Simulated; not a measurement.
Wanted: the native input for a run.

```yaml
Task: band structure
Functional: LDA
Potentials_or_basis: all-electron LAPW, scalar-relativistic
Cutoff: 298 eV (chosen from the basis error)
Basis_error_allowed: 0.002 eV/atom
k_mesh: 10 × 10 × 9
Occupations: fermi-dirac, width 0.05 eV
Spin: collinear spin, ferromagnetic start
Starting_moments: "[3.0, 0.0, 0.0] μB"
```

The system is CrB2.

```
Cr B
1.0
     2.97000    0.00000    0.00000
    -1.48500    2.57210    0.00000
     0.00000    0.00000    3.07000
Cr B
1 2
Direct
  0.00000 0.00000 0.00000
  0.66667 0.33333 0.50000
  0.33333 0.66667 0.50000
```

The input as run:

input.yaml

```yaml
crystal:
  lattice:
    - [2.97, 0.0, 0.0]
    - [-1.485, 2.5720954492, 0.0]
    - [0.0, 0.0, 3.07]
  atoms:
    - { symbol: Cr, position: [0.0, 0.0, 0.0], spin: 3.0 }
    - { symbol: B, position: [0.6666666667, 0.3333333333, 0.5] }
    - { symbol: B, position: [0.3333333333, 0.6666666667, 0.5] }
kpoints:
  mp_grid: { grid: [10, 10, 9] }
  band_path:
    path:
      - [0.0, 0.0, 0.0]
      - [0.5, 0.0, 0.0]
      - [0.3333333333, 0.3333333333, 0.0]
      - [0.0, 0.0, 0.0]
      - [0.0, 0.0, 0.5]
      - [0.5, 0.0, 0.5]
      - [0.3333333333, 0.3333333333, 0.5]
      - [0.0, 0.0, 0.5]
    npoints: 6
scf:
  occupations: { method: fermi_dirac, width: 0.05 }
hamiltonian:
  xc: lda
  pseudopotentials: { kind: all_electron, lapw: { basis_error: 0.002 } }
magnetization:
  spin_polarized: true
output:
  forces: true
  stress: true
  eigenvalues: true
```

Potentials or basis: all-electron LAPW, scalar-relativistic.

The run is started by

```console
$ dft run input.yaml --threads 4 --pin off --max-ram 12288MiB --backend cpu --events-out ev --progress --plain --runs-dir out
```

Results of the run:

```json
{"Pressure": "-19.7 GPa", "Band gap along the path": "none (metal or under the smearing width)", "Net moment": "0.86 μB per cell", "Absolute moment": "0.88 μB per cell", "Site moments": "Cr +0.84; B -0.00 μB"}
```

Caveat: a cell with one magnetic atom can't hold antiferromagnetic order, which such compounds often take.

Wall time 9.4 s on 4 threads of AMD EPYC 7R43 64-Core Processor (Zen 3), on a shared host, peak memory 0.49 GiB.
